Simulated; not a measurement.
**BaBrF: vacancy migration on the F sublattice**

Computed with DFT PBEsol, scalar-relativistic, plane waves, PAW. The runs took a 420 eV cutoff, a Γ-centred 4×4×4 mesh and Gaussian smearing (0.05 eV). No spin polarisation.

The perfect supercell:

```yaml
crystal:
  lattice:
    - [0.00000, 8.91494, 0.00000]
    - [-8.91494, 0.00000, 0.00000]
    - [4.45747, -4.45747, 7.38854]
  atoms:
    - { symbol: Ba, position: [0.09594, 0.34594, 0.19188] }
    - { symbol: Ba, position: [0.59594, 0.34594, 0.19188] }
    - { symbol: Ba, position: [0.09594, 0.84594, 0.19188] }
    - { symbol: Ba, position: [0.59594, 0.84594, 0.19188] }
    - { symbol: Ba, position: [0.65406, 0.40406, 0.80812] }
    - { symbol: Ba, position: [0.15406, 0.40406, 0.80812] }
    - { symbol: Ba, position: [0.65406, 0.90406, 0.80812] }
    - { symbol: Ba, position: [0.15406, 0.90406, 0.80812] }
    - { symbol: Br, position: [0.32410, 0.57410, 0.64819] }
    - { symbol: Br, position: [0.82410, 0.57410, 0.64819] }
    - { symbol: Br, position: [0.32410, 0.07410, 0.64819] }
    - { symbol: Br, position: [0.82410, 0.07410, 0.64819] }
    - { symbol: Br, position: [0.42590, 0.17590, 0.35181] }
    - { symbol: Br, position: [0.92590, 0.17590, 0.35181] }
    - { symbol: Br, position: [0.42590, 0.67590, 0.35181] }
    - { symbol: Br, position: [0.92590, 0.67590, 0.35181] }
    - { symbol: F, position: [0.50000, 0.50000, 0.00000] }
    - { symbol: F, position: [0.00000, 0.50000, 0.00000] }
    - { symbol: F, position: [0.50000, 0.00000, 0.00000] }
    - { symbol: F, position: [0.00000, 0.00000, 0.00000] }
    - { symbol: F, position: [0.25000, 0.25000, 0.00000] }
    - { symbol: F, position: [0.75000, 0.25000, 0.00000] }
    - { symbol: F, position: [0.25000, 0.75000, 0.00000] }
    - { symbol: F, position: [0.75000, 0.75000, 0.00000] }
```

Atom 17 (F) is removed, leaving a vacancy of charge +1 (uniform background), and atom 21 jumps 3.15 Å into it. The vacancy and the half-way point are each relaxed at fixed cell, keeping their symmetry. The supercell is small, and one in 8 of its F atoms is missing.

(1) How high does the half-way point lie?

## Answers

(1) 0.64 eV above the relaxed vacancy, with the jumping atom 0.00 Å off the straight line, where the cell's symmetry pins it, so a bent path, which could be lower, wasn't tried. This is the barrier if that point is a first-order saddle, which wasn't checked.

Cost: 2 runs of about 21 core-minutes in all, on Arm Neoverse V2 (shared hosts).